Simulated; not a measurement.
# GaAs (F-43m): a volume series of phonon spectra

Aim: how the vibrations of GaAs shift with volume, and the expansion that follows.

Experimental results on record:
- volume expansion coefficient 16.2 1e-6/K, heat capacity C_P per formula unit 46.8 J/mol/K and bulk modulus 74.8 GPa near room temperature (given in “High-Throughput Prediction of Finite-Temperature Properties using the Quasi-Harmonic Approximation”, 2016, arXiv:1603.06924)

Method: DFT LDA, scalar-relativistic, plane waves, PAW.

This is a report of a sequence of runs, with most program output left out.

### 1. The starting structure

Symmetry: F-43m, No. 216, cubic system. Conventional cell: a = 5.654 Å, b = 5.654 Å, c = 5.654 Å, α = 90.00°, β = 90.00°, γ = 90.00°. Nearest to Ga lie 4 As at 2.45 Å. Nearest to As lie 4 Ga at 2.45 Å. Farther neighbours are not listed.

### 2. A first coarse run

Before spending time, one coarse run tells the gap and the pressure of the starting cell.

Input file input.yaml:

```yaml
crystal:
  lattice:
    - [0.0, 2.82685, 2.82685]
    - [2.82685, 0.0, 2.82685]
    - [2.82685, 2.82685, 0.0]
  atoms:
    - { symbol: Ga, position: [0.0, 0.0, 0.0] }
    - { symbol: As, position: [0.25, 0.25, 0.25] }
kpoints:
  mp_grid: { grid: [6, 6, 6] }
hamiltonian:
  xc: lda
scf:
  occupations: { method: gaussian, width: 0.1 }
output:
  forces: true
  stress: true
  eigenvalues: true
```

On the command line:

```
$ dft run input.yaml --threads 4 --pin off --max-ram 16384MiB --backend cpu --events-out ev --progress --plain --runs-dir out
```

The job ended after 1.4 s (4 threads of AMD EPYC 9R14 (Zen 4), shared host; peak memory 0.34 GiB; 1.9 s of CPU time).

This step gave:

| Property | Result |
| --- | --- |
| pressure | -1.918 GPa |
| volume per atom | 22.59 Å³ |
| gap on the k-mesh | 0.2800 eV |

The start is under -1.9 GPa at this level and looks like an insulator or semiconductor on this mesh.

### 3. Finding the static equilibrium

The vibrations must be taken about the equilibrium of this functional, not about the starting cell, so the structure is relaxed.

input.yaml, the sections that differ from step 2:

```yaml
kpoints:
  mp_grid: { grid: [12, 12, 12] }
scf:
  occupations: { method: gaussian, width: 0.01 }
relax:
  adjacent_minimum: "off"
  f_tol: 0.005
  max_steps: 80
  cell: { stress_tol: 0.05 }
# crystal, hamiltonian, output: as in step 2
```

It took 3.3 s on 4 threads; peak memory 0.48 GiB.

Relaxation path:

```csv
step,energy less that of the first step (eV),largest force component (eV/Å),pressure (GPa),volume (Å³)
1,0.0000,0.0000,-1.88,45.18
2,-0.0071,0.0000,-0.35,44.19
3,-0.0074,0.0000,0.02,43.97
4*,-0.0072,0.0000,0.02,43.97
```

Relaxation steps marked * repeat the geometry before them on a plane-wave basis chosen anew for their cell, so energy and pressure can jump there.

The run keeps the 24 symmetry operations that it works with, so distortions that break them were not tested.

```csv
"conventional cell, symmetrised",before,after,change
a (Å),5.654,5.603,-0.9 %
b (Å),5.654,5.603,-0.9 %
c (Å),5.654,5.603,-0.9 %
volume (Å³/atom),22.59,21.98,-2.7 %
```

Final coordinates:

```xyz
2
Lattice="0.0000 2.8014 2.8014 2.8014 0.0000 2.8014 2.8014 2.8014 0.0000" Properties=species:S:1:pos:R:3 pbc="T T T"
Ga    0.0000    0.0000    0.0000
As    1.4007    1.4007    1.4007
```

Numbers from this step:

| Quantity | Value |
| --- | --- |
| pressure | 0.01727 GPa |
| gap on the k-mesh | 0.4886 eV |
| volume per atom | 21.98 Å³ |

The relaxation ends with a pressure of 0.02 GPa.

### 4. Relaxing to small residual forces and stress

The thresholds are tightened for a last relaxation ahead of the phonons, and where mesh or smearing change with them the cell follows.

Input file input.yaml:

```yaml
crystal:
  lattice:
    - [0.0, 2.8014019413, 2.8014019413]
    - [2.8014019413, 0.0, 2.8014019413]
    - [2.8014019413, 2.8014019413, 0.0]
  atoms:
    - { symbol: Ga, position: [0.0, 0.0, 0.0] }
    - { symbol: As, position: [0.25, 0.25, 0.25] }
kpoints:
  mp_grid: { grid: [12, 12, 12] }
hamiltonian:
  xc: lda
scf:
  occupations: { method: fixed }
output:
  forces: true
  stress: true
  eigenvalues: true
  write_density: true
  write_potential: true
  elf: true
  volumetric_format: npy
relax:
  adjacent_minimum: "off"
  f_tol: 0.001
  max_steps: 60
  cell: { stress_tol: 0.01 }
```

Elapsed: 2.5 s, on 4 threads; peak memory 0.48 GiB; 8.9 s of CPU time.

Little changed from the start: no atom moved by 0.005 Å and no cell edge by 0.1 %.

This step gave:

- pressure: 0.003572 GPa
- gap on the k-mesh: 0.4872 eV
- volume per atom: 21.99 Å³

ELF in the ac plane of a cell with a along [110], b along [-110] and c along [001] of the cube at fractional y = 0.000, with atoms of Ga and As within 0.2 Å of it. It is the smooth field of the valence electrons, not physical close to the nuclei.

Ten even steps from '_' (0.02) to '@' (0.73), each cell a mean:
```
__..==##@@%%%%%%++::____..==##@@%%%%%%++::__
::--**@@@@%%%%@@%%==::::--**@@@@%%%%@@%%==::
--++@@@@**==++%%@@##==--++@@@@**==++%%@@##==
--**%%%%==::--##@@##==--**%%%%==::--##@@##==
..==##%%**--==##%%++::..==##%%**--==##%%++::
__::++##%%##%%%%**--____::++##%%##%%%%**--__
____::++##%%%%**==..______::++##%%%%**==..__
______::==++++--..__________::==++++--..____
________......________________......________
____________________________________________
::....____________..::::....____________..::
----::..________..--------::..________..----
------::______..::----------::______..::----
..::----::..::::----....::----::..::::----..
....--==++++++++--::__....--==++++++++--::__
```
Columns run along a (7.9 Å), rows up along c (5.6 Å), edges of the conventional cell, whose origin can differ from the input's. Atoms in or near the plane, at fractional coordinates: Ga at (0.50, 0.00), Ga at (0.00, 0.00), As at (0.75, 0.75), As at (0.25, 0.75).

Electrostatic potential energy in the ac plane of a cell with a along [110], b along [-110] and c along [001] of the cube at fractional y = 0.000, with atoms of Ga and As within 0.2 Å of it. With pseudopotentials it is smooth inside the atoms' cores, unlike the true potential.

Ten even steps from '0' (-15 eV) to '9' (12 eV), each cell a mean:
```
0037767750000377677500
0255322463002553224630
5673487257656734872576
8872799348888727993488
9973497258999734972589
9986322489999863224899
9998767899999987678999
9999999999999999999999
9999999999999999999999
9999999999999999999999
9999999999999999999999
8899999998888999999988
3479999986334799999863
0048999861000489998610
0027999850000279998500
```
Columns run along a (7.9 Å; values clipped at the 3rd and 97th percentile), rows up along c (5.6 Å), edges of the conventional cell, whose origin can differ from the input's. Atoms in or near the plane, at fractional coordinates: Ga at (0.50, 0.00), Ga at (0.00, 0.00), As at (0.75, 0.75), As at (0.25, 0.75).

Valence density in the ac plane of a cell with a along [110], b along [-110] and c along [001] of the cube at fractional y = 0.000, with atoms of Ga and As within 0.2 Å of it. It is the smooth field of the valence electrons, not physical close to the nuclei.

Values in e/Å³, 8 rows by 16 columns, each cell a mean:
```
10  1  0  1  1  0  1  6 10  1  0  1  1  0  1  6
 0  0  1 10 15  2  0  0  0  0  1 10 15  2  0  0
 0  0  1  6 10  1  0  0  0  0  1  6 10  1  0  0
 0  0  0  0  0  0  0  0  0  0  0  0  0  0  0  0
 0  0  0  0  0  0  0  0  0  0  0  0  0  0  0  0
 0  0  0  0  0  0  0  0  0  0  0  0  0  0  0  0
 0  0  0  0  0  0  0  0  0  0  0  0  0  0  0  0
18  1  0  0  0  0  1 10 18  1  0  0  0  0  1 10
```
Columns run along a (7.9 Å), rows up along c (5.6 Å), edges of the conventional cell, whose origin can differ from the input's. Atoms in or near the plane, at fractional coordinates: Ga at (0.50, 0.00), Ga at (0.00, 0.00), As at (0.75, 0.75), As at (0.25, 0.75).

The residual pressure is 0.0036 GPa, small enough for phonons.

### 5. Phonons, V/V0 1

The same q-mesh and k-mesh are kept at every volume, so that much of their error can cancel in the differences.

Input file input.yaml:

```yaml
crystal:
  lattice:
    - [0.0, 2.801574852, 2.801574852]
    - [2.801574852, 0.0, 2.801574852]
    - [2.801574852, 2.801574852, 0.0]
  atoms:
    - { symbol: Ga, position: [0.0, 0.0, 0.0] }
    - { symbol: As, position: [0.25, 0.25, 0.25] }
kpoints:
  mp_grid: { grid: [12, 12, 12] }
hamiltonian:
  xc: lda
scf:
  occupations: { method: fixed }
output:
  eigenvalues: true
phonons:
  method: dfpt
  dielectric: true
  rigid_motions: translations
  qmesh: [4, 4, 4]
  temperatures: { t_max: 1000, t_step: 50 }
  qpath:
    path:
      - [[0.0, 0.0, 0.0], [-0.5, -0.5, 0.0], [-0.375, -0.375, 0.25]]
      - [[-0.375, 0.0, 0.375], [0.0, 0.0, 0.0], [0.0, 0.0, 0.5], [-0.5, -0.25, 0.25], [-0.5, -0.5, 0.0]]
    npoints: 10
```

It took 3.3 min on 4 threads; peak memory 3.6 GiB.

This step gave:

```
Γ frequencies                            : 0, 0, 0, 268.7, 268.7, 268.7 cm⁻¹ (negative: imaginary)
lowest frequency on the path             : 0 cm⁻¹
zero-point energy                        : 0.06744 eV/cell
point group                              : -43m
highest frequency                        : 285.7 cm⁻¹
Debye temperature from the second moment : 369 K
```

LO-TO term included. The phonon branches at the labelled points (cm⁻¹):

```csv
point,branch 1,branch 2,branch 3,branch 4,branch 5,branch 6
Γ,0,0,0,269,269,286
halfway,68,68,132,256,256,276
X,75,75,221,236,254,254
halfway,78,86,214,228,253,259
U,81,102,200,214,253,266
jump to K,81,102,200,214,253,266
halfway,59,88,133,255,260,269
Γ,0,0,0,269,269,286
halfway,50,50,129,263,263,272
L,59,59,206,237,262,262
halfway,78,96,186,224,257,267
W,97,108,197,203,254,265
halfway,86,91,208,220,255,260
X,75,75,221,236,254,254
```

Tetrahedra on 20 20 20, mean over bins of 5 cm⁻¹. The phonon density of states by wavenumber; read off at these points:

```csv
wavenumber (cm⁻¹),phonon density of states (1/cm⁻¹/cell)
2,1.0e-5
12,2.3e-4
22,9.6e-4
32,0.0023
42,0.00457
52,0.00942
62,0.0308
72,0.0392
78,0.0591
82,0.0490
92,0.0355
102,0.0403
112,0.00226
122,0.00302
132,0.00399
142,0.00527
148,0.00605
158,0.00813
168,0.0112
178,0.0169
182,0.0258
188,0.0245
198,0.0109
208,0.00591
218,0.0170
228,0.0209
238,0.0205
248,0.0171
258,0.119
268,0.123
278,0.00885
288,1.7e-4
```

Harmonic. Thermo, by row:

```csv
T (K),F_vib (meV/atom),S (J/mol-atom/K),C_V (J/mol-atom/K)
0,33.72,0,0
50,33.13,3.684,6.829
100,29.36,10.96,14.61
150,21.85,17.83,19.04
200,11.06,23.65,21.27
250,-2.49,28.53,22.47
300,-18.39,32.7,23.18
350,-36.29,36.31,23.62
400,-55.94,39.48,23.92
450,-77.15,42.31,24.13
500,-99.75,44.86,24.28
550,-123.6,47.18,24.39
600,-148.6,49.31,24.48
650,-174.7,51.27,24.55
700,-201.7,53.09,24.6
750,-229.7,54.79,24.64
800,-258.5,56.38,24.68
850,-288.1,57.88,24.71
900,-318.5,59.29,24.73
950,-349.6,60.63,24.75
1000,-381.3,61.9,24.77
```

The modes has structure finer than the step of the table below, so its rows give means over 10 cm⁻¹, whole bins alone (the curve runs from -10 to 304 cm⁻¹). Peaks (cm⁻¹: height): As 76.9: 0.0256, 185.4: 0.0167, 256.5: 0.0666, 266.4: 0.0692; Ga 76.9: 0.0307, 185.4: 0.0134, 232.8: 0.0156, 256.5: 0.0598.

Phonopy on the run's constants, 17x17x17 mesh, Gaussian sigma 2.2 cm⁻¹. The modes by wavenumber; means over each step; values in 1/cm⁻¹/cell:

```csv
wavenumber (cm⁻¹),As,Ga
0,3.1e-5,2.7e-5
10,1.0e-4,9.6e-5
20,3.4e-4,3.2e-4
30,0.00119,0.00114
40,0.00198,0.00194
50,0.00398,0.00402
60,0.0118,0.0124
70,0.0177,0.0199
80,0.0228,0.0278
90,0.0160,0.0209
100,0.0147,0.0199
110,0.00382,0.00482
120,0.00142,0.00131
130,0.00196,0.00180
140,0.00258,0.00236
150,0.00348,0.00317
160,0.00464,0.00419
170,0.00656,0.00581
180,0.0112,0.00937
190,0.0116,0.00825
200,0.00624,0.00310
210,0.00469,0.00529
220,0.00749,0.0107
230,0.00892,0.0120
240,0.00831,0.0101
250,0.0261,0.0239
260,0.0609,0.0531
270,0.0355,0.0280
280,0.00355,0.00382
290,3.1e-4,3.4e-4
```

Born charge (rows field, columns displacement) (e), principal values of the symmetric part by kind of site:

```csv
atom,atoms with these values,low,middle,high,mean
Ga1,1,2.06,2.06,2.06,2.06
As2,1,-2.06,-2.06,-2.06,-2.06
```

In full for Ga1:

```
2.06 0.00 0.00
0.00 2.06 0.00
0.00 0.00 2.06
```

ε∞:

```
14.00  0.00  0.00
 0.00 14.00  0.00
 0.00  0.00 14.00
```

No LO-TO term. Modes at Γ, with each element's share of the kinetic energy:

```csv
mode,frequency (cm⁻¹),symmetry,Ga %,As %
1,0.0,T2,48,52
2,0.0,T2,48,52
3,0.0,T2,48,52
4,268.7,T2,52,48
5,268.7,T2,52,48
6,268.7,T2,52,48
```

Displacements in mode 5 (268.7 cm⁻¹), the largest set to 1:
```
Ga1  0.00 -0.47  1.00
As2  0.00  0.44 -0.93
```

No mode is imaginary beyond numerical noise at the solved wavevectors.

### 6. A cell at another volume, V/V0 1.015

Symmetry fixes every atom, so a single point at the scaled cell gives the energy and pressure of this member.

The cell differs from the one that the last finished run ended in (a 3.962 → 3.982 Å, b 3.962 → 3.982 Å, c 3.962 → 3.982 Å).

input.yaml, the sections that differ from step 5:

```yaml
crystal:
  lattice:
    - [0.0, 2.8155132648, 2.8155132648]
    - [2.8155132648, 0.0, 2.8155132648]
    - [2.8155132648, 2.8155132648, 0.0]
  atoms:
    - { symbol: Ga, position: [0.0, 0.0, 0.0] }
    - { symbol: As, position: [0.25, 0.25, 0.25] }
output:
  forces: true
  stress: true
  eigenvalues: true
# kpoints, hamiltonian, scf: as in step 5
# phonons: removed
```

The job ended after 1.8 s (4 threads; peak memory 0.45 GiB).

This step gave:

```yaml
pressure: -1.065 GPa
gap_on_the_k_mesh: 0.3749 eV
volume_per_atom: 22.32 Å³
```

At this level the gap is 0.37 eV on the k-mesh of the self-consistent run, which can miss the band edges.

### 7. Phonons, V/V0 1.015

input.yaml, the sections that differ from step 6:

```yaml
output:
  eigenvalues: true
phonons:
  method: dfpt
  dielectric: true
  rigid_motions: translations
  qmesh: [4, 4, 4]
  temperatures: { t_max: 1000, t_step: 50 }
  qpath:
    path:
      - [[0.0, 0.0, 0.0], [-0.5, -0.5, 0.0], [-0.375, -0.375, 0.25]]
      - [[-0.375, 0.0, 0.375], [0.0, 0.0, 0.0], [0.0, 0.0, 0.5], [-0.5, -0.25, 0.25], [-0.5, -0.5, 0.0]]
    npoints: 10
# crystal, kpoints, hamiltonian, scf: as in step 6
```

It took 3.3 min on 4 threads; peak memory 3.7 GiB; 12 min of CPU time.

No mode is imaginary beyond numerical noise at the solved wavevectors. The highest zone-centre mode (no LO–TO term) moved by -1.8 % for a volume change of +1.5 %.

### 8. A cell at another volume, V/V0 0.985

The cell differs from the one that the last finished run ended in (a 3.982 → 3.942 Å, b 3.982 → 3.942 Å, c 3.982 → 3.942 Å).

input.yaml, the sections that differ from step 7:

```yaml
crystal:
  lattice:
    - [0.0, 2.7874963488, 2.7874963488]
    - [2.7874963488, 0.0, 2.7874963488]
    - [2.7874963488, 2.7874963488, 0.0]
  atoms:
    - { symbol: Ga, position: [0.0, 0.0, 0.0] }
    - { symbol: As, position: [0.25, 0.25, 0.25] }
output:
  forces: true
  stress: true
  eigenvalues: true
# kpoints, hamiltonian, scf: as in step 7
# phonons: removed
```

Wall time 0.86 s (4 threads); peak memory 0.45 GiB.

The run ends at a pressure of 1.17 GPa.

### 9. Lattice dynamics at this volume, V/V0 0.985

Phonons at this volume give one point of F(V, T); meshes stay fixed along the series.

input.yaml, the sections that differ from step 8:

```yaml
output:
  eigenvalues: true
phonons:
  method: dfpt
  dielectric: true
  rigid_motions: translations
  qmesh: [4, 4, 4]
  temperatures: { t_max: 1000, t_step: 50 }
  qpath:
    path:
      - [[0.0, 0.0, 0.0], [-0.5, -0.5, 0.0], [-0.375, -0.375, 0.25]]
      - [[-0.375, 0.0, 0.375], [0.0, 0.0, 0.0], [0.0, 0.0, 0.5], [-0.5, -0.25, 0.25], [-0.5, -0.5, 0.0]]
    npoints: 10
# crystal, kpoints, hamiltonian, scf: as in step 8
```

Wall time 3.2 min (4 threads); peak memory 3.6 GiB.

No mode is imaginary beyond numerical noise at the solved wavevectors. The highest zone-centre mode (no LO–TO term) moved by +1.9 % for a volume change of -1.5 %.

### 10. A cell at another volume, V/V0 1.03

input.yaml, the sections that differ from step 9:

```yaml
crystal:
  lattice:
    - [0.0, 2.829315021, 2.829315021]
    - [2.829315021, 0.0, 2.829315021]
    - [2.829315021, 2.829315021, 0.0]
  atoms:
    - { symbol: Ga, position: [0.0, 0.0, 0.0] }
    - { symbol: As, position: [0.25, 0.25, 0.25] }
output:
  forces: true
  stress: true
  eigenvalues: true
# kpoints, hamiltonian, scf: as in step 9
# phonons: removed
```

The job ended after 0.86 s (4 threads; peak memory 0.44 GiB).

The run ends at a pressure of -2.05 GPa.

### 11. Lattice dynamics at this volume, V/V0 1.03

input.yaml, the sections that differ from step 10:

```yaml
output:
  eigenvalues: true
phonons:
  method: dfpt
  dielectric: true
  rigid_motions: translations
  qmesh: [4, 4, 4]
  temperatures: { t_max: 1000, t_step: 50 }
  qpath:
    path:
      - [[0.0, 0.0, 0.0], [-0.5, -0.5, 0.0], [-0.375, -0.375, 0.25]]
      - [[-0.375, 0.0, 0.375], [0.0, 0.0, 0.0], [0.0, 0.0, 0.5], [-0.5, -0.25, 0.25], [-0.5, -0.5, 0.0]]
    npoints: 10
# crystal, kpoints, hamiltonian, scf: as in step 10
```

Run time: 3.4 min. Hardware: 4 threads; peak memory 3.7 GiB.

No mode is imaginary beyond numerical noise at the solved wavevectors. The highest zone-centre mode (no LO–TO term) moved by -3.6 % for a volume change of +3.0 %.

### 12. Single point at a scaled cell, V/V0 0.97

The cell differs from the one that the last finished run ended in (a 4.001 → 3.922 Å, b 4.001 → 3.922 Å, c 4.001 → 3.922 Å).

input.yaml, the sections that differ from step 11:

```yaml
crystal:
  lattice:
    - [0.0, 2.7732741812, 2.7732741812]
    - [2.7732741812, 0.0, 2.7732741812]
    - [2.7732741812, 2.7732741812, 0.0]
  atoms:
    - { symbol: Ga, position: [0.0, 0.0, 0.0] }
    - { symbol: As, position: [0.25, 0.25, 0.25] }
output:
  forces: true
  stress: true
  eigenvalues: true
# kpoints, hamiltonian, scf: as in step 11
# phonons: removed
```

The job ended after 0.85 s (4 threads; peak memory 0.44 GiB).

The run ends at a pressure of 2.43 GPa.

### 13. Phonons, V/V0 0.97

input.yaml, the sections that differ from step 12:

```yaml
output:
  eigenvalues: true
phonons:
  method: dfpt
  dielectric: true
  rigid_motions: translations
  qmesh: [4, 4, 4]
  temperatures: { t_max: 1000, t_step: 50 }
  qpath:
    path:
      - [[0.0, 0.0, 0.0], [-0.5, -0.5, 0.0], [-0.375, -0.375, 0.25]]
      - [[-0.375, 0.0, 0.375], [0.0, 0.0, 0.0], [0.0, 0.0, 0.5], [-0.5, -0.25, 0.25], [-0.5, -0.5, 0.0]]
    npoints: 10
# crystal, kpoints, hamiltonian, scf: as in step 12
```

Run time: 3.2 min. Hardware: 4 threads; peak memory 3.6 GiB.

LO-TO term included. The phonon branches at the labelled points (cm⁻¹):

```csv
point,branch 1,branch 2,branch 3,branch 4,branch 5,branch 6
Γ,0,0,0,279,279,296
halfway,67,67,137,268,268,285
X,72,72,229,244,267,267
halfway,74,84,222,236,266,272
U,78,102,208,223,266,279
jump to K,78,102,208,223,266,279
halfway,58,88,137,266,271,280
Γ,0,0,0,279,279,296
halfway,50,50,134,274,274,282
L,57,57,209,249,273,273
halfway,77,96,191,234,269,279
W,96,108,205,211,268,278
halfway,83,89,217,228,268,273
X,72,72,229,244,267,267
```

No mode is imaginary beyond numerical noise at the solved wavevectors. The highest zone-centre mode (no LO–TO term) moved by +3.8 % for a volume change of -3.0 %.

(Continued in part 2 of 2.)

[Logs are printed without paths, hosts, clocks, repeated set-up lines and the standing remarks that a program may print on its own settings, such as how far it seeks lower states.]

[Hosts, paths, dates, database ids (printed as entryN), source tags and the programs' standing remarks are cut or masked in the printed files.]

[A step with changed settings may run another functional than the one named; its input shows which.]

[Of the runs on displaced cells, only some may be shown.]
